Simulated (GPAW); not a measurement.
Crystal: NbRh.

```
Rh Nb
1.0
     2.84200    0.00000    0.00000
     0.00000    2.84200    0.00000
     0.00000    0.00000    3.80900
Rh Nb
1 1
Cartesian
  1.4210 1.4210 1.9045
  0.0000 0.0000 0.0000
```

```yaml
Program: GPAW 26.7.0
Task: relaxation of cell and atoms
Functional: PBEsol
Dispersion: D3(BJ)+ATM
Potentials_or_basis: PAW data sets generated in the run's folder for this functional
Cutoff: 600 eV
Basis: pw
k_mesh: 8 × 8 × 6
Occupations: fermi-dirac, width 0.05 eV
Spin: no spin polarisation
```

At the start: pressure -6.4 GPa; volume 15.38 Å³/atom.

Task: How do energy, volume and symmetry change on relaxing?

Result: Over 5 steps the energy falls by 8.2 meV/atom and the volume is 14.99 Å³/atom (-2.6 %); space group P4/mmm (No. 123, to 0.05 Å).

The path:
| step | energy change (eV) | largest force (eV/Å) | pressure (GPa) | volume (Å³) |
| --- | --- | --- | --- | --- |
| 1 | 0.0000 | 0.0000 | -6.38 | 30.77 |
| 2 | -0.0123 | 0.0000 | -3.29 | 30.36 |
| 3 | -0.0165 | 0.0000 | 0.11 | 29.95 |
| 4 | -0.0165 | 0.0000 | 0.01 | 29.96 |
| 5 | -0.0165 | 0.0000 | -0.10 | 29.97 |

Final structure:
```
Rh Nb
1.0
     2.81503    0.00000    0.00000
     0.00000    2.81503    0.00000
     0.00000    0.00000    3.78253
Rh Nb
1 1
Cartesian
  1.4075 1.4075 1.8913
  0.0000 0.0000 0.0000
```

Caveat: the real-space grid changes only in steps as the cell moves; pairwise dispersion overbinds metals, which lowers pressure and volume.

Timing: the GPAW run behind this (2 atoms in its input) needed 1.8 min of wall time on one thread of Arm Neoverse V2. The host was shared, so the time is rough.
